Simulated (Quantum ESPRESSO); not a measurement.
# WO3 (Pm-3m) in Quantum ESPRESSO: convergence with k mesh

Aim: find how far k mesh must go before the results for WO3 settle, at LDA. This setting moves, with any that are tied to it; all else stays.

Program: Quantum ESPRESSO 7.5. These are calculated values, not measurements. Logs are shortened: lines on timing, memory, paths and dates and some standing lists are left out, and cuts for length are marked.

## Step 1: The structure

It takes space group Pm-3m (No. 221, cubic). Conventional cell: a = 3.806 Å, b = 3.806 Å, c = 3.806 Å, α = 90.00°, β = 90.00°, γ = 90.00°. W (site symmetry m-3m) is surrounded by 6 O at 1.90 Å. Around O (site symmetry 4/mmm) lie 2 W at 1.90 Å.

The cell comes from a database or a generator and needn't be the stable form of this composition.

## Step 2: With k mesh 1 × 1 × 1

The input, pw.in:

```
&CONTROL
  calculation = 'scf'
  prefix = 'pwscf'
  outdir = './tmp'
  pseudo_dir = './pseudo'
  tprnfor = .true.
  tstress = .true.
  disk_io = 'nowf'
/
&SYSTEM
  ibrav = 0
  nat = 4
  ntyp = 2
  ecutwfc = 84
  nbnd = 24
  occupations = 'smearing'
  smearing = 'mv'
  degauss = 0.00367493
/
&ELECTRONS
  conv_thr = 8d-10
  electron_maxstep = 120
  mixing_beta = 0.5
/
ATOMIC_SPECIES
W    183.8400 W.upf
O     15.9990 O.upf
CELL_PARAMETERS angstrom
   3.8062047500    0.0000000000    0.0000000000
   0.0000000000    3.8062047500    0.0000000000
   0.0000000000    0.0000000000    3.8062047500
ATOMIC_POSITIONS crystal
W      0.0000000000    0.0000000000    0.0000000000
O      0.5000000000    0.0000000000    0.0000000000
O      0.0000000000    0.5000000000    0.0000000000
O      0.0000000000    0.0000000000    0.5000000000
K_POINTS automatic
1 1 1 0 0 0
```

Potentials or basis: PseudoDojo 0.4.1 SR LDA standard.

The run is started by

```bash
$ OMP_NUM_THREADS=1 pw.x -in pw.in > pw.out
```

It took 9.2 s on 1 thread of Arm Neoverse V1, shared host; peak memory 0.09 GiB.

What came out:

```
Free energy : -3390.2744 eV
Pressure    : 53.1 GPa
```

## Step 3: With k mesh 2 × 2 × 2

Edit pw.in of step 2 so:

```diff
@@ -37,2 +37,2 @@
 K_POINTS automatic
-1 1 1 0 0 0
+2 2 2 0 0 0
```

Potentials or basis: PseudoDojo 0.4.1 SR LDA standard.

The run is started by

```bash
$ OMP_NUM_THREADS=1 pw.x -in pw.in > pw.out
```

It took 34 s on 1 thread of Arm Neoverse V1, shared host; peak memory 0.1 GiB.

Results:

| Property | Result |
| --- | --- |
| Free energy | -3414.1154 eV |
| Pressure | -5.1 GPa |
| Band gap on the k mesh | 0.07 eV, indirect (least direct gap 1.15 eV) |

## Step 4: With k mesh 3 × 3 × 3

Edit pw.in of step 3 so:

```diff
@@ -37,2 +37,2 @@
 K_POINTS automatic
-2 2 2 0 0 0
+3 3 3 0 0 0
```

The run is started by

```bash
$ OMP_NUM_THREADS=1 pw.x -in pw.in > pw.out
```

It took 9.2 s on 1 thread of Arm Neoverse V1, shared host; peak memory 0.1 GiB.

What came out:

* Free energy: -3415.4890 eV
* Pressure: -7.1 GPa
* Band gap on the k mesh: 0.69 eV, indirect (least direct gap 1.45 eV)

## Step 5: With k mesh 4 × 4 × 4

Edit pw.in of step 4 so:

```diff
@@ -37,2 +37,2 @@
 K_POINTS automatic
-3 3 3 0 0 0
+4 4 4 0 0 0
```

The run is started by

```bash
$ OMP_NUM_THREADS=1 pw.x -in pw.in > pw.out
```

It took 22 s on 1 thread of Arm Neoverse V1, shared host; peak memory 0.11 GiB.

What came out:

```
Free energy            : -3415.7135 eV
Pressure               : -7.3 GPa
Band gap on the k mesh : 0.49 eV, indirect (least direct gap 1.56 eV)
```

## Step 6: With k mesh 5 × 5 × 5

Edit pw.in of step 5 so:

```diff
@@ -37,2 +37,2 @@
 K_POINTS automatic
-4 4 4 0 0 0
+5 5 5 0 0 0
```

Potentials or basis: PseudoDojo 0.4.1 SR LDA standard.

The run is started by

```bash
$ OMP_NUM_THREADS=1 pw.x -in pw.in > pw.out
```

Wall time 22 s (1 thread of Arm Neoverse V1, shared host); peak memory 0.11 GiB.

Results (log left out):

* Free energy: -3415.7646 eV
* Pressure: -7.3 GPa
* Band gap on the k mesh: 0.65 eV, indirect (least direct gap 1.59 eV)

## Step 7: With k mesh 6 × 6 × 6

Edit pw.in of step 6 so:

```diff
@@ -37,2 +37,2 @@
 K_POINTS automatic
-5 5 5 0 0 0
+6 6 6 0 0 0
```

The run is started by

```bash
$ OMP_NUM_THREADS=1 pw.x -in pw.in > pw.out
```

Run time: 43 s. Hardware: 1 thread of Arm Neoverse V1, shared host; peak memory 0.13 GiB.

It converged, with:

```yaml
Free_energy: -3415.7780 eV
Pressure: -7.3 GPa
Band_gap_on_the_k_mesh: 0.54 eV, indirect (least direct gap 1.60 eV)
```

## Step 8: With k mesh 7 × 7 × 7

Edit pw.in of step 7 so:

```diff
@@ -37,2 +37,2 @@
 K_POINTS automatic
-6 6 6 0 0 0
+7 7 7 0 0 0
```

The run is started by

```bash
$ OMP_NUM_THREADS=1 pw.x -in pw.in > pw.out
```

Wall time 43 s (1 thread of Arm Neoverse V1, shared host); peak memory 0.12 GiB.

It converged, with:

```
Free energy            : -3415.7820 eV
Pressure               : -7.3 GPa
Band gap on the k mesh : 0.61 eV, indirect (least direct gap 1.61 eV)
```

## Step 9: With k mesh 8 × 8 × 8

Edit pw.in of step 8 so:

```diff
@@ -37,2 +37,2 @@
 K_POINTS automatic
-7 7 7 0 0 0
+8 8 8 0 0 0
```

Potentials or basis: PseudoDojo 0.4.1 SR LDA standard.

The run is started by

```bash
$ OMP_NUM_THREADS=1 pw.x -in pw.in > pw.out
```

Wall time 74 s (1 thread of Arm Neoverse V1, shared host); peak memory 0.15 GiB.

The run converged. Its results:

```yaml
Free_energy: -3415.7833 eV
Pressure: -7.3 GPa
Band_gap_on_the_k_mesh: 0.54 eV, indirect (least direct gap 1.61 eV)
```

## Step 10: With k mesh 10 × 10 × 10

Edit pw.in of step 9 so:

```diff
@@ -37,2 +37,2 @@
 K_POINTS automatic
-8 8 8 0 0 0
+10 10 10 0 0 0
```

Potentials or basis: PseudoDojo 0.4.1 SR LDA standard.

The run is started by

```bash
$ OMP_NUM_THREADS=1 pw.x -in pw.in > pw.out
```

pw.out:

```text
This program is part of the open-source Quantum ESPRESSO suite
     for quantum simulation of materials; please cite
[... 6 lines left out ...]
     using ibrav=0 with symmetry is DISCOURAGED, use correct ibrav instead

     G-vector sticks info
     --------------------
     sticks:   dense  smooth     PW     G-vecs:    dense   smooth      PW
     Sum        1369    1369    405                38641    38641    6187

     Using Slab Decomposition

     bravais-lattice index     =            0
     lattice parameter (alat)  =       7.1927  a.u.
     unit-cell volume          =     372.1115 (a.u.)^3
     number of atoms/cell      =            4
     number of atomic types    =            2
     number of electrons       =        32.00
     number of Kohn-Sham states=           24
     kinetic-energy cutoff     =      84.0000  Ry
     charge density cutoff     =     336.0000  Ry
     scf convergence threshold =      8.0E-10
     mixing beta               =       0.5000
     number of iterations used =            8  plain     mixing
     Exchange-correlation= SLA  PW   NOGX NOGC
                           (   1   4   0   0   0   0   0)

     celldm(1)=   7.192685  celldm(2)=   0.000000  celldm(3)=   0.000000
     celldm(4)=   0.000000  celldm(5)=   0.000000  celldm(6)=   0.000000

     crystal axes: (cart. coord. in units of alat)
               a(1) = (   1.000000   0.000000   0.000000 )
               a(2) = (   0.000000   1.000000   0.000000 )
               a(3) = (   0.000000   0.000000   1.000000 )

     reciprocal axes: (cart. coord. in units 2 pi/alat)
               b(1) = (  1.000000  0.000000  0.000000 )
               b(2) = (  0.000000  1.000000  0.000000 )
               b(3) = (  0.000000  0.000000  1.000000 )

     PseudoPot. # 1 for W  read from file:
     W.upf
     Pseudo is Norm-conserving + core correction, Zval = 14.0
     Generated using ONCVPSP code by D. R. Hamann
     Using radial grid of 1380 points,  8 beta functions with:
                l(1) =   0
                l(2) =   0
                l(3) =   1
                l(4) =   1
                l(5) =   2
                l(6) =   2
                l(7) =   3
                l(8) =   3

     PseudoPot. # 2 for O  read from file:
     O.upf
     Pseudo is Norm-conserving + core correction, Zval =  6.0
     Generated using ONCVPSP code by D. R. Hamann
     Using radial grid of  926 points,  5 beta functions with:
                l(1) =   0
                l(2) =   0
                l(3) =   1
                l(4) =   1
                l(5) =   2

     atomic species   valence    mass     pseudopotential
     W                14.00   183.84000     W ( 1.00)
     O                 6.00    15.99900     O ( 1.00)

     48 Sym. Ops., with inversion, found

   Cartesian axes

     site n.     atom                  positions (alat units)
         1        W      tau(   1) = (   0.0000000   0.0000000   0.0000000  )
         2        O      tau(   2) = (   0.5000000   0.0000000   0.0000000  )
         3        O      tau(   3) = (   0.0000000   0.5000000   0.0000000  )
         4        O      tau(   4) = (   0.0000000   0.0000000   0.5000000  )

     number of k points=    56  Marzari-Vanderbilt smearing, width (Ry)=  0.0037
                       cart. coord. in units 2pi/alat
        k(    1) = (   0.0000000   0.0000000   0.0000000), wk =   0.0020000
        k(    2) = (   0.0000000   0.0000000   0.1000000), wk =   0.0120000
        k(    3) = (   0.0000000   0.0000000   0.2000000), wk =   0.0120000
        k(    4) = (   0.0000000   0.0000000   0.3000000), wk =   0.0120000
        k(    5) = (   0.0000000   0.0000000   0.4000000), wk =   0.0120000
        k(    6) = (   0.0000000   0.0000000  -0.5000000), wk =   0.0060000
[... 48 lines left out ...]
        k(   55) = (   0.4000000  -0.5000000  -0.5000000), wk =   0.0120000
        k(   56) = (  -0.5000000  -0.5000000  -0.5000000), wk =   0.0020000

     Dense  grid:    38641 G-vectors     FFT dimensions: (  45,  45,  45)

     Initial potential from superposition of free atoms

     starting charge      31.9996, renormalised to      32.0000
     Starting wfcs are   22 randomized atomic wfcs +    2 random wfcs

     Self-consistent Calculation

     iteration #  1     ecut=    84.00 Ry     beta= 0.50
     Davidson diagonalization with overlap
     ethr =  1.00E-02,  avg # of iterations =  5.5

     total energy              =    -250.33501782 Ry
     estimated scf accuracy    <       1.79880384 Ry
[... 26 lines left out ...]
     total energy              =    -251.05539104 Ry
     estimated scf accuracy    <       0.00232146 Ry

     iteration #  6     ecut=    84.00 Ry     beta= 0.50
     Davidson diagonalization with overlap
     c_bands:  1 eigenvalues not converged
     ethr =  7.25E-06,  avg # of iterations =  3.7

     total energy              =    -251.05536353 Ry
     estimated scf accuracy    <       0.00038313 Ry

     iteration #  7     ecut=    84.00 Ry     beta= 0.50
     Davidson diagonalization with overlap
     ethr =  1.20E-06,  avg # of iterations =  2.9
[... 32 lines left out ...]
     iteration # 12     ecut=    84.00 Ry     beta= 0.50
     Davidson diagonalization with overlap
     ethr =  7.00E-12,  avg # of iterations =  2.0

     End of self-consistent calculation

          k = 0.0000 0.0000 0.0000 (  4945 PWs)   bands (ev):

   -69.1099 -33.2971 -33.2971 -33.2971 -12.4474 -11.6063 -11.6063   2.5356
     2.5356   2.5356   4.4900   4.4900   4.4900   4.6024   4.6024   4.6024
     6.2136   6.2136   6.2136  11.3207  11.3207  12.1641  19.6820  19.8048
[... 111 lines left out ...]
   -69.1089 -33.3663 -33.3591 -33.2904 -11.8464 -10.4876 -10.3137  -1.4157
    -0.9082   0.2399   2.1321   2.2294   3.4261   3.7253   3.7794   5.5685
     9.4759   9.7537  10.9165  12.7362  15.7941  17.4838  17.9271  18.1971

          k = 0.0000-0.5000-0.5000 (  4812 PWs)   bands (ev):

   -69.1088 -33.3660 -33.3660 -33.2901 -11.8371 -10.3097 -10.3097  -1.5086
    -1.2078   0.1271   2.1378   2.1378   3.4050   3.7366   3.7366   5.6553
     9.7558   9.7558  11.1103  12.7753  15.9892  17.7812  17.7812  18.1379

          k = 0.1000 0.1000 0.1000 (  4857 PWs)   bands (ev):
[... 79 lines left out ...]
   -69.1088 -33.3660 -33.3588 -33.2974 -11.7241 -10.4840 -10.3101  -1.4144
    -0.9074   0.2494   1.7738   1.8726   2.8568   4.1078   4.1572   5.5698
     9.5608   9.8330  10.9197  13.3667  15.6682  17.5475  17.9552  18.1889

          k = 0.1000-0.5000-0.5000 (  4796 PWs)   bands (ev):

   -69.1088 -33.3656 -33.3656 -33.2970 -11.7146 -10.3061 -10.3061  -1.5073
    -1.2072   0.1369   1.7804   1.7804   2.8428   4.1182   4.1182   5.6564
     9.8358   9.8358  11.1127  13.4068  15.7945  17.8720  17.8720  18.1395

          k = 0.2000 0.2000 0.2000 (  4836 PWs)   bands (ev):
[... 49 lines left out ...]
   -69.1087 -33.3650 -33.3578 -33.3155 -11.3836 -10.4746 -10.3004  -1.4112
    -0.9077   0.2746   1.1738   1.2552   1.6008   4.7501   4.7653   5.5736
     9.8342  10.0852  10.9281  14.8174  15.3353  17.6759  18.0804  18.2611

          k = 0.2000-0.5000-0.5000 (  4800 PWs)   bands (ev):

   -69.1086 -33.3646 -33.3646 -33.3151 -11.3734 -10.2965 -10.2965  -1.5037
    -1.2077   0.1627   1.1811   1.1811   1.5647   4.7600   4.7600   5.6594
    10.0900  10.0900  11.1190  14.8661  15.3439  18.1273  18.1274  18.1440

          k = 0.3000 0.3000 0.3000 (  4842 PWs)   bands (ev):
[... 25 lines left out ...]
   -69.1085 -33.3638 -33.3566 -33.3378 -10.9119 -10.4618 -10.2884  -1.4091
    -0.9261   0.1940   0.3058   0.6645   0.7957   5.2361   5.2662   5.5791
    10.2808  10.4988  10.9393  14.9394  16.3858  17.7628  18.3608  18.4812

          k = 0.3000-0.5000-0.5000 (  4816 PWs)   bands (ev):

   -69.1085 -33.3635 -33.3635 -33.3374 -10.8997 -10.2846 -10.2846  -1.4994
    -1.2216   0.1949   0.1964   0.6719   0.6719   5.2769   5.2769   5.6631
    10.5069  10.5069  11.1269  14.8686  16.4612  18.1495  18.5090  18.5090

          k = 0.4000 0.4000 0.4000 (  4809 PWs)   bands (ev):
[... 7 lines left out ...]
   -69.1084 -33.3629 -33.3557 -33.3556 -10.4971 -10.4267 -10.2786  -1.4211
    -1.1085  -0.6495   0.3190   0.3490   0.4584   5.4958   5.5471   5.5993
    10.7406  10.9073  10.9728  14.6391  17.4848  17.8863  18.7263  18.7896

          k = 0.4000-0.5000-0.5000 (  4804 PWs)   bands (ev):

   -69.1084 -33.3625 -33.3625 -33.3553 -10.4584 -10.2748 -10.2748  -1.4959
    -1.3176  -0.7619   0.2214   0.3441   0.3441   5.5744   5.5744   5.6661
    10.9425  10.9425  11.1334  14.5292  17.6796  18.1542  18.9818  19.4878

          k =-0.5000-0.5000-0.5000 (  4776 PWs)   bands (ev):

   -69.1083 -33.3621 -33.3621 -33.3621 -10.2711 -10.2711 -10.2711  -1.4945
    -1.4945  -0.9856   0.2316   0.2316   0.2316   5.6672   5.6672   5.6672
    11.1359  11.1359  11.1359  14.4079  18.1560  18.1560  19.3419  19.3419

     the Fermi energy is     5.9682 ev

!    total energy              =    -251.05549715 Ry
     estimated scf accuracy    <          2.2E-10 Ry
     smearing contrib. (-TS)   =       0.00000000 Ry
     internal energy E=F+TS    =    -251.05549715 Ry

     The total energy is F=E-TS. E is the sum of the following terms:
     one-electron contribution =    -122.95370222 Ry
     hartree contribution      =      73.37665052 Ry
     xc contribution           =     -57.34408799 Ry
     ewald contribution        =    -144.13435746 Ry

     convergence has been achieved in  12 iterations

     Forces acting on atoms (cartesian axes, Ry/au):

     atom    1 type  1   force =     0.00000000    0.00000000    0.00000000
     atom    2 type  2   force =     0.00000000    0.00000000    0.00000000
     atom    3 type  2   force =     0.00000000    0.00000000    0.00000000
     atom    4 type  2   force =     0.00000000    0.00000000    0.00000000

     Total force =     0.000000     Total SCF correction =     0.000000

     Computing stress (Cartesian axis) and pressure

          total   stress  (Ry/bohr**3)                   (kbar)     P=      -73.30
  -0.00049827   0.00000000   0.00000000          -73.30        0.00        0.00
   0.00000000  -0.00049827   0.00000000            0.00      -73.30        0.00
   0.00000000   0.00000000  -0.00049827            0.00        0.00      -73.30

=------------------------------------------------------------------------------=
   JOB DONE.
=------------------------------------------------------------------------------=
```

It took 2 min on 1 thread of Arm Neoverse V1, shared host; peak memory 0.19 GiB.

Results:

| Quantity | Value |
| --- | --- |
| Free energy | -3415.7841 eV |
| Pressure | -7.3 GPa |
| Band gap on the k mesh | 0.55 eV, indirect (least direct gap 1.61 eV) |

## Step 11: Result

```
      k mesh  energy less the tightest run, at zero smearing (meV/atom)  pressure (GPa)  gap on the mesh (eV)  SCF cycles  CPU time (s)  peak memory (GiB)
   1 × 1 × 1                                                    6377.42           53.10                     -          53           9.2               0.09
   2 × 2 × 2                                                     417.16           -5.08                 0.066          55            34                0.1
   3 × 3 × 3                                                      73.77           -7.06                 0.694          12           9.2                0.1
   4 × 4 × 4                                                      17.65           -7.30                 0.486          12            22               0.11
   5 × 5 × 5                                                       4.86           -7.33                 0.649          12            22               0.11
   6 × 6 × 6                                                       1.52           -7.33                 0.537          12            43               0.13
   7 × 7 × 7                                                       0.51           -7.33                 0.608          12            43               0.12
   8 × 8 × 8                                                       0.18           -7.33                 0.545          12            74               0.15
10 × 10 × 10                                                       0.00           -7.33                 0.546          12           120               0.19
```

Against the tightest run, the energy stays within 1 meV/atom from 7 × 7 × 7 on; the pressure stays within 0.1 GPa from 4 × 4 × 4 on; the gap on the mesh stays within 0.01 eV from 8 × 8 × 8 on. Meshes of other sizes hit other points, so gaps and Fermi surfaces needn't settle smoothly. The tightest run that finished is the yardstick and may itself not be fully converged.

Caveats: this smearing can shift energies of a crystal with a gap; spin-orbit coupling is left out, which moves the levels of the heavy elements.
